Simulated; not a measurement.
The system is MoN2.

```
Mo N
1.0
     5.36471   -1.86900    0.00000
     5.36471    1.86900    0.00000
    -1.58576    0.00000    3.87321
Mo N
2 4
Direct
  0.61685 0.61685 0.30784
  0.38315 0.38315 0.69216
  0.58500 0.58500 0.84491
  0.41501 0.41501 0.15509
  0.83340 0.83340 0.55653
  0.16659 0.16659 0.44347
```

The cell comes from a database or a generator and needn't be the stable form of this composition.

Base run:

```yaml
Program: an electronic-structure code
Functional: PBEsol
Potentials_or_basis: built-in PAW
Cutoff: 420 eV
Density_cutoff: 1680 eV
k_mesh: 8 × 8 × 7
Occupations: fermi-dirac, width 0.05 eV
Spin: no spin polarisation
```

Its results: band gap on the k mesh none (metal or under the smearing width); pressure -9.6 GPa; largest force 0.551 eV/Å.

Q: The run is repeated on the same cell with these changes: hubbard terms from none to Mo d U = 8 eV; hubbard projectors from none to ortho-atomic (the default). What comes out?

A: Band gap on the k mesh none (metal or under the smearing width); pressure -7.2 GPa; largest force 0.614 eV/Å.

Caveats: the PAW data sets come from PBE, with cores solved anew for the run's functional, which leaves a small shift of forces and pressure; U without spin polarisation on a metal has little footing (some runs).

Not every run made on this cell is shown here.

Timing: of two timed runs behind this (inputs of 6 atoms), the shorter needed 38 s of wall time and the longer 46 s, on 2 threads of Arm Neoverse V1. Launch command: `dft run input.yaml --threads 2 --pin off --max-ram 5632MiB --backend cpu --events-out ev --progress --plain --runs-dir out`. The hosts were shared, and the program was a development build.
